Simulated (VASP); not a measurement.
# TiAl2 (Cmmm) in VASP: a series of runs, part 2 of 3

VASP 6.6.1.

**3. Single point, PBE**

This run uses another cell than the first one, of 15.96 Å³/atom, 0.992 times its volume.

Contents of INCAR:

```
PREC = Accurate
ENCUT = 520
EDIFF = 1E-7
ISMEAR = 0
SIGMA = 0.1
LREAL = F
LASPH = T
NELM = 100
ALGO = Fast
ISIF = 2
LWAVE = F
LCHARG = T
GGA = PE
LELF = T
LVHAR = T
NBANDS = 27
```

Contents of KPOINTS:

```
Automatic mesh
0
Gamma
  10 10 10
```

Contents of POSCAR:

```
TiAl2
1.0
    1.9666353368     -6.0747358412      0.0000000000
    1.9666353368      6.0747358412      0.0000000000
    0.0000000000      0.0000000000      4.0077470805
Ti Al
2 4
Direct
    0.6560194738      0.3439805262      0.0000000000
    0.3439805262      0.6560194738      0.0000000000
    0.0000000000      0.0000000000      0.0000000000
    0.8270919820      0.1729080180      0.5000000000
    0.1729080180      0.8270919820      0.5000000000
    0.5000000000      0.5000000000      0.5000000000
```

Potentials or basis: VASP PAW PBE potentials, release 64 (Ti_sv, Al).

Launch:

```bash
> cat potpaw_PBE.64/Ti_sv/POTCAR potpaw_PBE.64/Al/POTCAR > POTCAR
> mpirun -np 1 vasp_std > vasp.out
```

Wall time 21 min (1 thread of Intel Xeon 6975P-C (Granite Rapids), shared host); peak memory 0.54 GiB.

Results (log left out):

```yaml
Free_energy: -33.2254 eV
Pressure: 0.0 GPa
Largest_force: 0.005 eV/Å
Band_gap_on_the_k_mesh: none (metal or under the smearing width)
```

Forces in eV/Å, atoms in the order of the input:
```
Ti   0.000 -0.005  0.000
Ti   0.000  0.005  0.000
Al   0.000  0.000  0.000
Al   0.000  0.001  0.000
Al   0.000 -0.001  0.000
Al   0.000  0.000  0.000
```

Levels at points of the mesh, in eV from the Fermi level:
| k point | band 16 | band 17 | band 18 | band 19 | band 20 | band 21 |
| --- | --- | --- | --- | --- | --- | --- |
| (0.00, 0.00, 0.00) | -0.72 | -0.54 | -0.47 | 0.37 | 0.56 | 0.83 |
| (0.50, 0.00, 0.00) | -1.26 | -0.96 | -0.29 | 0.81 | 1.15 | 1.29 |
| (0.50, 0.50, 0.00) | -1.25 | -0.70 | -0.54 | 0.24 | 1.15 | 1.19 |
| (0.00, 0.00, 0.50) | -0.82 | -0.22 | 0.08 | 0.55 | 1.02 | 1.11 |
| (0.50, 0.00, 0.50) | -1.75 | -1.48 | -1.12 | -0.56 | 1.23 | 1.28 |
| (0.50, 0.50, 0.50) | -0.83 | 0.07 | 0.76 | 0.93 | 1.32 | 1.44 |

**4. Single point, PBE (clean slab, lower half held)**

Contents of INCAR:

```
PREC = Accurate
ENCUT = 520
EDIFF = 1E-6
ISMEAR = 0
SIGMA = 0.1
LREAL = False
LASPH = True
NELM = 100
ALGO = Fast
ISIF = 2
LWAVE = False
LCHARG = False
LDIPOL = True
IDIPOL = 3
DIPOL = 0.5 0.5 0.501
GGA = PE
NBANDS = 31
```

Contents of KPOINTS:

```
regular mesh
0
Gamma
  7 7 1
```

Contents of POSCAR:

```
TiAl3
1.0
    3.9332706736      0.0000000000      0.0000000000
    0.0000000000      4.0077470805      0.0000000000
    0.0000000000      0.0000000000     23.0747358412
Al Ti
6 2
Direct
    0.5000000000      0.0000000000      0.3683682474
    0.0000000000      0.5000000000      0.3683682474
    0.5000000000      0.5000000000      0.4594089892
    0.0000000000      0.5000000000      0.5424828265
    0.0000000000      0.0000000000      0.6342408304
    0.5000000000      0.5000000000      0.6344268183
    0.0000000000      0.0000000000      0.4505167145
    0.5000000000      0.0000000000      0.5497248593
```

Potentials or basis: VASP PAW PBE potentials, release 64 (Al, Ti_sv).

Launch:

```bash
> cat potpaw_PBE.64/Al/POTCAR potpaw_PBE.64/Ti_sv/POTCAR > POTCAR
> mpirun -np 1 vasp_std > vasp.out
```

OUTCAR:

```text
PREC = Accurate
   ENCUT = 520
   EDIFF = 1E-6
   ISMEAR = 0
   LREAL = False
   LASPH = True
   NELM = 100
   ISIF = 2
   GGA = PE

 ion  position               nearest neighbor table
   1  0.500  0.000  0.368-   7 2.73   7 2.73   2 2.81   2 2.81   2 2.81   2 2.81   3 2.90   3 2.90

   2  0.000  0.500  0.368-   7 2.76   7 2.76   1 2.81   1 2.81   1 2.81   1 2.81   3 2.88   3 2.88

   3  0.500  0.500  0.459-   4 2.75   4 2.75   7 2.82   7 2.82   7 2.82   7 2.82   2 2.88   2 2.88
                             8 2.89   8 2.89   1 2.90   1 2.90
   4  0.000  0.500  0.542-   3 2.75   3 2.75   8 2.81   8 2.81   8 2.81   8 2.81   6 2.89   6 2.89
                             5 2.92   5 2.92   7 2.92   7 2.92
   5  0.000  0.000  0.634-   8 2.77   8 2.77   6 2.81   6 2.81   6 2.81   6 2.81   4 2.92   4 2.92

   6  0.500  0.500  0.634-   8 2.80   8 2.80   5 2.81   5 2.81   5 2.81   5 2.81   4 2.89   4 2.89

   7  0.000  0.000  0.451-   1 2.73   1 2.73   2 2.76   2 2.76   3 2.82   3 2.82   3 2.82   3 2.82
                             4 2.92   4 2.92
   8  0.500  0.000  0.550-   5 2.77   5 2.77   6 2.80   6 2.80   4 2.81   4 2.81   4 2.81   4 2.81
                             3 2.89   3 2.89

  LATTYP: Found a simple orthorhombic cell.
 ALAT       =     3.9332706736
 B/A-ratio  =     1.0189349814
 C/A-ratio  =     5.8665517215

  Lattice vectors:

 A1 = (   3.9332706736,   0.0000000000,   0.0000000000)
 A2 = (   0.0000000000,   4.0077470805,   0.0000000000)
 A3 = (   0.0000000000,   0.0000000000,  23.0747358412)

Analysis of symmetry for initial positions (statically):
=====================================================================
 Subroutine PRICEL returns:
 Original cell was already a primitive cell.

 Routine SETGRP: Setting up the symmetry group for a
 simple orthorhombic supercell.

 Subroutine GETGRP returns: Found  4 space group operations
 (whereof  4 operations were pure point group operations)
 out of a pool of  8 trial point group operations.

The static configuration has the point symmetry C_2v.

Analysis of symmetry for dynamics (positions and initial velocities):
[... 151 lines left out ...]
 NGX is ok and might be reduce to    30
   NGX = 15   NGY = 15   NGZ = 85

 dipolmoment           0.000000      0.000000     -0.004329 electrons x Angstroem

 number of electron      41.9999998 magnetization

 dipolmoment           0.000000      0.000000      0.001823 electrons x Angstroem

 Free energy of the ion-electron system (eV)
  ---------------------------------------------------
  ext. energy  EPLUGINS =         0.00000000
  ---------------------------------------------------
  free energy    TOTEN  =       -38.22531356 eV

  energy without entropy =      -38.21238805  energy(sigma->0) =      -38.21885080

 E-fermi :   0.1899     XC(G=0):  -4.6643

 val. band max:        0.1822976626   @ k =   0.4286   0.0000   0.0000
 cond. band min:       0.2670775392   @ k =   0.4286   0.1429   0.0000
 fundamental gap:      0.0847798765
 Fermi energy:         0.1898897333

 k-point     1 :       0.0000    0.0000    0.0000
  band No.  band energies     occupation
      1     -56.5779      2.00000
      2     -56.5379      2.00000
      3     -32.9127      2.00000
      4     -32.8727      2.00000
      5     -32.8692      2.00000
      6     -32.8522      2.00000
[... 533 lines left out ...]
     30       1.8905      0.00000
     31       3.6303      0.00000

------------------------ aborting loop because EDIFF is reached ----------------------------------------

 vacuum level on the upper side and lower side of the slab       (xc-potential included)        -0.114        -0.133

  FORCE on cell =-STRESS in cart. coord.  units (eV):
  Direction    XX          YY          ZZ          XY          YZ          ZX
  --------------------------------------------------------------------------------------
  -------------------------------------------------------------------------------------
  Total       -3.5370697     -3.7895419      0.1902777      0.0000000      0.0000000      0.0000000
  in kB      -15.5798520    -16.6919248      0.8381228      0.0000000      0.0000000      0.0000000
  external PRESSURE =     -10.4778846 kB  Pullay stress =       0.0000000 kB

 VOLUME and BASIS-vectors are now :
 -----------------------------------------------------------------------------
  energy-cutoff  :      520.00
  volume of cell :      363.74
      direct lattice vectors                 reciprocal lattice vectors
     3.933270674  0.000000000  0.000000000     0.254241338  0.000000000  0.000000000
     0.000000000  4.007747080  0.000000000     0.000000000  0.249516743  0.000000000
     0.000000000  0.000000000 23.074735841     0.000000000  0.000000000  0.043337441

 POSITION                                       TOTAL-FORCE (eV/Angst)
 -----------------------------------------------------------------------------------
      1.96664      0.00000      8.50000         0.000000      0.000000     -0.122842
      0.00000      2.00387      8.50000         0.000000      0.000000     -0.122106
      1.96664      2.00387     10.60074         0.000000      0.000000     -0.009850
      0.00000      2.00387     12.51765         0.000000      0.000000     -0.004560
      0.00000      0.00000     14.63494         0.000000      0.000000     -0.024527
      1.96664      2.00387     14.63923         0.000000      0.000000     -0.019403
      0.00000      0.00000     10.39555         0.000000      0.000000      0.333488
      1.96664      0.00000     12.68476         0.000000      0.000000     -0.030201
 -----------------------------------------------------------------------------------
    total drift:                                0.000000      0.000000      0.000140

  FREE ENERGIE OF THE ION-ELECTRON SYSTEM (eV)
  ---------------------------------------------------
  free  energy   TOTEN  =       -38.2253135595 eV

  energy  without entropy=      -38.2123880462  energy(sigma->0) =      -38.21885080

 vacuum level on the upper side and lower side of the slab         4.414         4.395
```

OSZICAR:

```text
N       E                     dE             d eps       ncg     rms          rms(c)
DAV:   1     0.279895159786E+03    0.27990E+03   -0.18784E+04  1224   0.110E+03
DAV:   2    -0.880939395877E+01   -0.28870E+03   -0.28109E+03  1177   0.292E+02
DAV:   3    -0.376289940926E+02   -0.28820E+02   -0.28359E+02  1714   0.786E+01
[... 28 lines left out ...]
RMM:  32    -0.382253098315E+02   -0.18681E-05   -0.21378E-05  1173   0.141E-02    0.179E-03
RMM:  33    -0.382253111632E+02   -0.13317E-05   -0.16726E-05  1109   0.131E-02    0.189E-03
RMM:  34    -0.382253121442E+02   -0.98098E-06   -0.12649E-05  1055   0.123E-02    0.203E-03
RMM:  35    -0.382253129346E+02   -0.79039E-06   -0.10870E-05  1085   0.119E-02    0.213E-03
RMM:  36    -0.382253135595E+02   -0.62495E-06   -0.89068E-06  1087   0.114E-02
   1 F= -.38225314E+02 E0= -.38218851E+02  d E =-.129255E-01
```

stdout:

```text
POSCAR found type information on POSCAR AlTi
 POSCAR found :  2 types and       8 ions
 scaLAPACK will be used
 LDA part: xc-table for (Slater+PW92), standard interpolation
 POSCAR, INCAR and KPOINTS ok, starting setup
 FFT: planning ... GRIDC
 FFT: planning ... GRID_SOFT
 FFT: planning ... GRID
 WAVECAR not read
 entering main loop
```

Run time: 7.7 min. Hardware: 1 thread of Intel Xeon 6975P-C (Granite Rapids), shared host; peak memory 0.47 GiB.

What came out:

```
Free energy            : -38.2253 eV
Largest force          : 0.333 eV/Å
Band gap on the k mesh : none (metal or under the smearing width)
```

Forces in eV/Å, atoms in the order of the input:
```
Al   0.000  0.000 -0.123
Al   0.000  0.000 -0.122
Al   0.000  0.000 -0.010
Al   0.000  0.000 -0.005
Al   0.000  0.000 -0.025
Al   0.000  0.000 -0.019
Ti   0.000  0.000  0.333
Ti   0.000  0.000 -0.030
```

Levels at points of the mesh, in eV from the Fermi level:
```csv
k point,band 19,band 20,band 21,band 22,band 23,band 24
"(0.00, 0.00, 0.00)",-0.73,-0.55,-0.35,-0.02,0.36,0.64
```

(Continued in part 3 of 3.)
